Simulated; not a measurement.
Density of states of HCl

```
CELL_PARAMETERS angstrom
2.91250 -2.52650 0.00000
2.91250 2.52650 0.00000
0.00000 0.00000 5.37300
ATOMIC_POSITIONS crystal
H 0.91900 0.08100 0.83000
H 0.08100 0.91900 0.33000
Cl 0.75000 0.25000 0.00000
Cl 0.25000 0.75000 0.50000
```

The geometry is COD entry 9016437, unchecked; take it as a test cell.

Theory: DFT, PBE, all-electron LAPW, scalar-relativistic.

Settings: a Γ-centred 8×8×6 k mesh, Fermi–Dirac smearing of 0.01 eV, basis error target 1 meV/atom, no spin polarisation.

States per eV and cell, averaged over 0.4 eV, from -5.1 to -0.1 eV, with energies (bin centres) from the valence-band top; empty bins are left out. The partial columns, the largest 3 alone, are projections on Löwdin-orthogonalised atomic shells (those that the program's projection atoms carry: the occupied ones and, for some elements, an empty d or f shell; other empty shells have no column), summed over atoms of an element. Weights on diffuse s and p shells depend on that basis and aren't pure angular character.

| E (eV) | total | Cl 3p | H 1s | Cl 3s |
| --- | --- | --- | --- | --- |
| -5.0 | 0.15 | 0.10 | 0.04 | 0.01 |
| -4.6 | 6.93 | 4.60 | 1.46 | 0.70 |
| -4.2 | 2.92 | 2.03 | 0.45 | 0.34 |
| -1.8 | 0.08 | 0.08 | 0.00 | 0.00 |
| -1.4 | 2.01 | 1.98 | 0.01 | 0.01 |
| -1.0 | 7.33 | 7.25 | 0.04 | 0.02 |
| -0.6 | 7.12 | 7.07 | 0.01 | 0.01 |
| -0.2 | 3.46 | 3.45 | 0.00 | 0.00 |

Problem. Which of the resolved shells contributes most in the top eV of the valence band?

Solution. Cl 3p, with 99 % of all states there; H 1s follows with 0 %.

The run behind this (4 atoms in its input) took 3.2 min of wall time on one thread of Arm Neoverse V1. Command: `dft run input.yaml --threads 1 --pin off --max-ram 3072MiB --backend cpu --events-out ev --progress --plain --runs-dir out`. The host was shared, and the program was a development build.
